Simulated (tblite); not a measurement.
# TlBiSe2 at GFN1-xTB (tblite): moving one setting at a time

Which settings matter? One reference run, then one change at a time; some changes are unwise on purpose.

Computed with tblite 0.8.0 (GFN1-xTB (tblite), atoms fixed, no spin polarisation, unless a step's input says otherwise).

**1. The structure to begin with**

Symmetry: R-3m, No. 166, trigonal system. The conventional cell has a = 4.251 Å, b = 4.251 Å, c = 22.555 Å, α = 90.00°, β = 90.00°, γ = 120.00°. Around Tl (site symmetry -3m) lie 6 Se at 3.24 Å. Bi (site symmetry -3m) is surrounded by 6 Se at 2.96 Å. Se (site symmetry 3m) has 3 Bi at 2.96 Å and 3 Tl at 3.24 Å as nearest neighbours.

Structure file:

```cif
data_structure
_symmetry_space_group_name_H-M 'R-3m:H'
_symmetry_Int_Tables_number 166
_cell_length_a 4.2511
_cell_length_b 4.2511
_cell_length_c 22.5554
_cell_angle_alpha 90.000
_cell_angle_beta 90.000
_cell_angle_gamma 120.000
_cell_volume 353.00
loop_
_atom_site_label
_atom_site_type_symbol
_atom_site_symmetry_multiplicity
_atom_site_Wyckoff_symbol
_atom_site_fract_x
_atom_site_fract_y
_atom_site_fract_z
_atom_site_occupancy
Tl1 Tl 3 b 0.66667 0.33333 0.83333 1
Bi1 Bi 3 a 0.00000 0.00000 0.00000 1
Se1 Se 6 c 0.00000 0.00000 0.73979 1
```

The structure type (database structure) is imposed and need not be the compound's stable one.

**2. The reference run**

run.py reads:

```python
import json
from ase import Atoms
from ase.build import make_supercell
from ase.units import Bohr, GPa, Hartree
from tblite.interface import Calculator

atoms = Atoms(['Tl', 'Bi', 'Se', 'Se'],
              cell=[[2.12553239, 1.2271767, 7.51847475], [-2.12553239, 1.2271767, 7.51847475], [0.0, -2.4543534, 7.51847475]],
              scaled_positions=[[0.5, 0.5, 0.5], [0.0, 0.0, 0.0], [0.739788737, 0.739788737, 0.739788737], [0.260211263, 0.260211263, 0.260211263]],
              pbc=True)
cluster = make_supercell(atoms, [[3, -3, 0], [0, 3, -3], [1, 1, 1]])
calc = Calculator('GFN1-xTB', cluster.numbers, cluster.positions / Bohr, lattice=cluster.cell[:] / Bohr, periodic=cluster.pbc)
calc.set('temperature', 0.02 / Hartree)
calc.set('max-iter', 150)
res = calc.singlepoint()
levels = res.get('orbital-energies') * Hartree
nv = round(res.get('orbital-occupations').sum() / 2)
cells = len(cluster) // len(atoms)
out = {'energy_per_cell': res.get('energy') * Hartree / cells, 'homo': levels[nv - 1], 'lumo': levels[nv],
       'stress': (-res.get('virial') * Hartree / cluster.get_volume() / GPa).tolist(), 'charges': res.get('charges')[:len(atoms)].tolist(), 'electrons': 2 * nv / cells}
json.dump(out, open('results.json', 'w'))
for key, value in out.items():
    print(key, value)
```

Launch:

```bash
$ python run.py
```

Output:

```text
------------------------------------------------------------
  cycle        total energy    energy error   density error
------------------------------------------------------------
      1     -267.9384785592  -2.6704661E+02   7.7625348E-01
      2     -263.1769378506   4.7615407E+00   7.1823019E-01
      3     -277.3076623519  -1.4130725E+01   2.7019908E-01
      4     -278.7647685063  -1.4571062E+00   2.5055509E-02
      5     -278.7220391247   4.2729382E-02   5.0640808E-02
      6     -278.7630991887  -4.1060064E-02   1.9647173E-02
      7     -278.7668709541  -3.7717653E-03   1.3722881E-02
      8     -278.7706626577  -3.7917036E-03   6.6791430E-03
      9     -278.7715286102  -8.6595256E-04   2.6194733E-04
     10     -278.7715301515  -1.5412562E-06   2.2300533E-04
     11     -278.7715307586  -6.0708885E-07   5.7469300E-05
     12     -278.7715305957   1.6286617E-07   3.5150059E-05
     13     -278.7715307519  -1.5619474E-07   2.0393717E-05
     14     -278.7715308422  -9.0304127E-08   6.3587385E-06
------------------------------------------------------------

 total:                                   3.312 sec
energy_per_cell -280.954064383386
homo -7.390539476500218
lumo -7.080169852348121
stress [[-4.91780079333049, 7.821587633284789e-06, -8.885450283568696e-07], [7.82158763327231e-06, -4.917791784823097, -1.3002091886398457e-06], [-8.885450283827767e-07, -1.3002091886985345e-06, -6.2627978050063415]]
charges [0.029247272209724562, 0.5380838560940586, -0.2837281882241099, -0.2836473046769298]
electrons 20.0
```

Wall time 3.9 s (1 thread of Arm Neoverse V2, shared host); peak memory 0.16 GiB.

Gap 0.31 eV; pressure -5.4 GPa. The 108 atoms of the cluster fold only a few k-points onto the zone centre, so gap and energy may not be converged in the cluster's size.

**3. Change: temperature = 0.3**

run.py: that of step 2 with these lines changed.

```diff
@@ -12,3 +12,3 @@
 calc = Calculator('GFN1-xTB', cluster.numbers, cluster.positions / Bohr, lattice=cluster.cell[:] / Bohr, periodic=cluster.pbc)
-calc.set('temperature', 0.02 / Hartree)
+calc.set('temperature', 0.3 / Hartree)
 calc.set('max-iter', 150)
```

Launch:

```bash
$ python run.py
```

Output:

```text
------------------------------------------------------------
  cycle        total energy    energy error   density error
------------------------------------------------------------
      1     -268.0073749178  -2.6711550E+02   7.7469420E-01
      2     -260.1928926972   7.8144822E+00   7.7670286E-01
      3     -277.0963264901  -1.6903434E+01   2.8914699E-01
      4     -278.7560108522  -1.6596844E+00   6.0178890E-02
      5     -278.8032989023  -4.7288050E-02   2.2245417E-02
      6     -278.7919731041   1.1325798E-02   9.6432329E-03
      7     -278.8064319412  -1.4458837E-02   1.2806511E-02
      8     -278.8125558646  -6.1239234E-03   6.3779808E-03
      9     -278.8135012741  -9.4540948E-04   6.5321336E-04
     10     -278.8135093913  -8.1171385E-06   3.7945731E-04
     11     -278.8135143984  -5.0071622E-06   2.8393606E-04
     12     -278.8135171920  -2.7936128E-06   5.3373609E-05
     13     -278.8135172237  -3.1640923E-08   2.2018525E-05
     14     -278.8135172957  -7.1999864E-08   7.4433936E-06
------------------------------------------------------------

 total:                                   3.411 sec
energy_per_cell -280.99637955349215
homo -7.399304317423939
lumo -7.082098055470058
stress [[-4.673319120563517, 7.770322526611511e-06, -8.853896659663369e-07], [7.770322526584147e-06, -4.673310168347543, -1.2887279506684128e-06], [-8.853896659922671e-07, -1.2887279507420095e-06, -5.924197634180782]]
charges [0.028144577370073254, 0.5388815344981426, -0.2835773484713331, -0.28349846027056047]
electrons 20.0
```

Run time: 4 s. Hardware: 1 thread of Arm Neoverse V2, shared host; peak memory 0.16 GiB.

Against the reference run the gap moves by +0.01 eV and the energy by -10.6 meV/atom. At a high electronic temperature the free energy holds a large −TS term.

**4. Change: temperature = 0.001**

run.py: that of step 3 with these lines changed.

```diff
@@ -12,3 +12,3 @@
 calc = Calculator('GFN1-xTB', cluster.numbers, cluster.positions / Bohr, lattice=cluster.cell[:] / Bohr, periodic=cluster.pbc)
-calc.set('temperature', 0.3 / Hartree)
+calc.set('temperature', 0.001 / Hartree)
 calc.set('max-iter', 150)
```

Launch:

```bash
$ python run.py
```

Output:

```text
------------------------------------------------------------
  cycle        total energy    energy error   density error
------------------------------------------------------------
      1     -267.9384785592  -2.6704661E+02   7.7625348E-01
      2     -263.1769743496   4.7615042E+00   7.1822949E-01
      3     -277.3075963526  -1.4130622E+01   2.7020365E-01
      4     -278.7647719574  -1.4571756E+00   2.5043275E-02
      5     -278.7224471650   4.2324792E-02   5.0474067E-02
      6     -278.7630803346  -4.0633170E-02   1.9643915E-02
      7     -278.7669000327  -3.8196981E-03   1.3738280E-02
      8     -278.7706910056  -3.7909729E-03   6.5848951E-03
      9     -278.7715270694  -8.3606378E-04   2.6735254E-04
     10     -278.7715288769  -1.8075040E-06   2.2589500E-04
     11     -278.7715295004  -6.2345589E-07   6.0077460E-05
     12     -278.7715293465   1.5387434E-07   3.4749705E-05
     13     -278.7715294980  -1.5152153E-07   2.0347542E-05
     14     -278.7715295866  -8.8581487E-08   6.1113298E-06
------------------------------------------------------------

 total:                                   3.292 sec
energy_per_cell -280.95406311791686
homo -7.39049507766533
lumo -7.0801575231538285
stress [[-4.917848690719788, 7.821772290474854e-06, -8.885472361300277e-07], [7.821772290449282e-06, -4.917839681987899, -1.3002618940757103e-06], [-8.885472361214173e-07, -1.3002618941094059e-06, -6.262983275241568]]
charges [0.0292483628047131, 0.5380809281788728, -0.28372746489134537, -0.28364642943230467]
electrons 20.0
```

Wall time 3.8 s (1 thread of Arm Neoverse V2, shared host); peak memory 0.16 GiB.

Against the reference run the gap moves by 0.00 eV and the energy by 0.0 meV/atom.

**5. Change: mixer-damping = 0.1**

run.py: that of step 4 with these lines changed.

```diff
@@ -12,4 +12,5 @@
 calc = Calculator('GFN1-xTB', cluster.numbers, cluster.positions / Bohr, lattice=cluster.cell[:] / Bohr, periodic=cluster.pbc)
-calc.set('temperature', 0.001 / Hartree)
+calc.set('temperature', 0.02 / Hartree)
 calc.set('max-iter', 150)
+calc.set('mixer-damping', 0.1)
 res = calc.singlepoint()
```

Launch:

```bash
$ python run.py
```

Output:

```text
------------------------------------------------------------
  cycle        total energy    energy error   density error
------------------------------------------------------------
      1     -267.9384785592  -2.6704661E+02   7.7625348E-01
      2     -274.3659806372  -6.4275021E+00   5.2022064E-01
      3     -277.4099271442  -3.0439465E+00   1.8386648E-01
      4     -277.2321451502   1.7778199E-01   3.0543788E-01
      5     -277.2697632922  -3.7618142E-02   2.5897587E-01
      6     -277.8214607222  -5.5169743E-01   1.9763001E-01
      7     -278.5894411177  -7.6798040E-01   9.5839586E-02
      8     -278.6773635449  -8.7922427E-02   6.7575141E-02
      9     -278.7485894258  -7.1225881E-02   3.2827503E-02
     10     -278.7713052448  -2.2715819E-02   3.1856149E-03
     11     -278.7715292082  -2.2396345E-04   2.7798676E-04
     12     -278.7715302552  -1.0470111E-06   1.7083597E-04
     13     -278.7715307192  -4.6401169E-07   7.7389510E-05
     14     -278.7715308375  -1.1823300E-07   2.0666979E-05
     15     -278.7715308451  -7.5808089E-09   7.8254203E-06
------------------------------------------------------------

 total:                                   3.460 sec
energy_per_cell -280.95406438625264
homo -7.39050984973931
lumo -7.0801355199435365
stress [[-4.917785861786129, 7.818993099297596e-06, -8.884968929936318e-07], [7.81899309931785e-06, -4.9177768562833855, -1.2996180841195178e-06], [-8.884968930159682e-07, -1.2996180841526175e-06, -6.262745090228919]]
charges [0.029260852582004615, 0.5380681366670186, -0.28372396793863514, -0.28363732102244094]
electrons 20.0
```

It took 4 s on 1 thread of Arm Neoverse V2, shared host; peak memory 0.16 GiB.

Against the reference run the gap moves by 0.00 eV and the energy by 0.0 meV/atom.

**6. Change: charge = 2.0**

run.py: that of step 5 with these lines changed.

```diff
@@ -11,6 +11,5 @@
 cluster = make_supercell(atoms, [[3, -3, 0], [0, 3, -3], [1, 1, 1]])
-calc = Calculator('GFN1-xTB', cluster.numbers, cluster.positions / Bohr, lattice=cluster.cell[:] / Bohr, periodic=cluster.pbc)
+calc = Calculator('GFN1-xTB', cluster.numbers, cluster.positions / Bohr, lattice=cluster.cell[:] / Bohr, charge=2.0, periodic=cluster.pbc)
 calc.set('temperature', 0.02 / Hartree)
 calc.set('max-iter', 150)
-calc.set('mixer-damping', 0.1)
 res = calc.singlepoint()
```

Launch:

```bash
$ python run.py
```

Output:

```text
------------------------------------------------------------
  cycle        total energy    energy error   density error
------------------------------------------------------------
      1     -267.9280486859  -2.6703618E+02   7.5376292E-01
      2     -262.5829779445   5.3450707E+00   7.1093075E-01
      3     -276.5978270952  -1.4014849E+01   2.7690490E-01
      4     -278.1394332507  -1.5416062E+00   5.2623784E-02
      5     -278.1746767956  -3.5243545E-02   1.3760703E-02
      6     -278.1499607083   2.4716087E-02   1.1759564E-02
      7     -278.1745729029  -2.4612195E-02   1.1480121E-02
      8     -278.1778303228  -3.2574198E-03   4.5900672E-03
      9     -278.1783127577  -4.8243498E-04   4.2587252E-04
     10     -278.1783169875  -4.2297224E-06   2.7975771E-04
     11     -278.1783157148   1.2726796E-06   1.9730814E-04
     12     -278.1783187051  -2.9903298E-06   3.2363080E-05
     13     -278.1783187320  -2.6876933E-08   2.1198008E-05
     14     -278.1783187708  -3.8829398E-08   4.2645236E-06
------------------------------------------------------------

 total:                                   3.316 sec
energy_per_cell -280.3562079882261
homo -9.578625588709436
lumo -8.752498126579884
stress [[-5.677385776104704, 2.4961054683598457e-05, -1.2822786461317405e-06], [2.4961054683601984e-05, -5.677356955039686, -2.428983395814701e-06], [-1.2822786461685947e-06, -2.428983395914716e-06, -6.5222128011095695]]
charges [0.012209856194034696, 0.5625518647738885, -0.2504163320467634, -0.2503303204099248]
electrons 19.925925925925927
```

It took 3.9 s on 1 thread of Arm Neoverse V2, shared host; peak memory 0.16 GiB.

A charged periodic cell is another system, so nothing is compared.

**7. Change: cluster = 1x1x1**

run.py: that of step 6 with these lines changed.

```diff
@@ -10,4 +10,4 @@
               pbc=True)
-cluster = make_supercell(atoms, [[3, -3, 0], [0, 3, -3], [1, 1, 1]])
-calc = Calculator('GFN1-xTB', cluster.numbers, cluster.positions / Bohr, lattice=cluster.cell[:] / Bohr, charge=2.0, periodic=cluster.pbc)
+cluster = make_supercell(atoms, [[1, -1, 0], [0, 1, -1], [1, 1, 1]])
+calc = Calculator('GFN1-xTB', cluster.numbers, cluster.positions / Bohr, lattice=cluster.cell[:] / Bohr, periodic=cluster.pbc)
 calc.set('temperature', 0.02 / Hartree)
```

Launch:

```bash
$ python run.py
```

Output:

```text
------------------------------------------------------------
  cycle        total energy    energy error   density error
------------------------------------------------------------
      1     -27.72497680044  -2.7625880E+01   1.0213120E+00
      2     -27.40237344549   3.2260335E-01   1.1708215E+00
      3     -30.07688891356  -2.6745155E+00   1.1877730E-01
      4     -30.08686570399  -9.9767904E-03   7.7628334E-02
      5     -30.09356278932  -6.6970853E-03   1.3855423E-02
      6     -30.09101766880   2.5451205E-03   1.2063529E-02
      7     -30.09445245403  -3.4347852E-03   2.9422393E-03
      8     -30.09438555898   6.6895055E-05   2.5349041E-03
      9     -30.09443356533  -4.8006348E-05   1.3013884E-03
     10     -30.09447991650  -4.6351169E-05   3.9840487E-04
     11     -30.09448088143  -9.6493692E-07   6.4112983E-05
     12     -30.09448093806  -5.6622568E-08   2.9463450E-05
     13     -30.09448093844  -3.8063419E-10   1.6857155E-05
------------------------------------------------------------

 total:                                   0.123 sec
energy_per_cell -272.9708460062589
homo -9.00907415698579
lumo -8.100681949207326
stress [[14.118425720893834, -0.00031137915909607375, 7.367613327286395e-06], [-0.0003113791590957494, 14.118066070809762, 4.746491491374724e-06], [7.367613326966576e-06, 4.746491491824364e-06, -0.08805037108843054]]
charges [0.24301671964925298, 0.4540798162787909, -0.3486075474506364, -0.3485279931819182]
electrons 20.0
```

Wall time 0.67 s (1 thread of Arm Neoverse V2, shared host); peak memory 0.095 GiB.

Against the reference run the gap moves by +0.60 eV and the energy by +1995.8 meV/atom. One cell at the zone centre alone can't describe the crystal.

**8. What moved**

| change | ends | gap (eV) | energy (meV/atom) | pressure (GPa) | time |
| --- | --- | --- | --- | --- | --- |
| none | converged | 0.31 | 0 | -5.4 | 3.9 s |
| temperature = 0.3 | converged | +0.01 | -10.6 | +0.3 | 4 s |
| temperature = 0.001 | converged | 0.00 | 0.0 | 0.0 | 3.8 s |
| mixer-damping = 0.1 | converged | 0.00 | 0.0 | 0.0 | 4 s |
| charge = 2.0 | converged | – | – | – | 3.9 s |
| cluster = 1x1x1 | converged | +0.60 | +1995.8 | +14.7 | 0.67 s |

The first row holds values, the others changes from it. Keys are the program's: temperature in eV (tblite) or K (CP2K), cutoffs in Ry, CUTOFP in Å. Among the numerical settings, cluster = 1x1x1 moves the energy most (+1995.8 meV/atom). The changed runs test settings; they are no properties of the crystal.
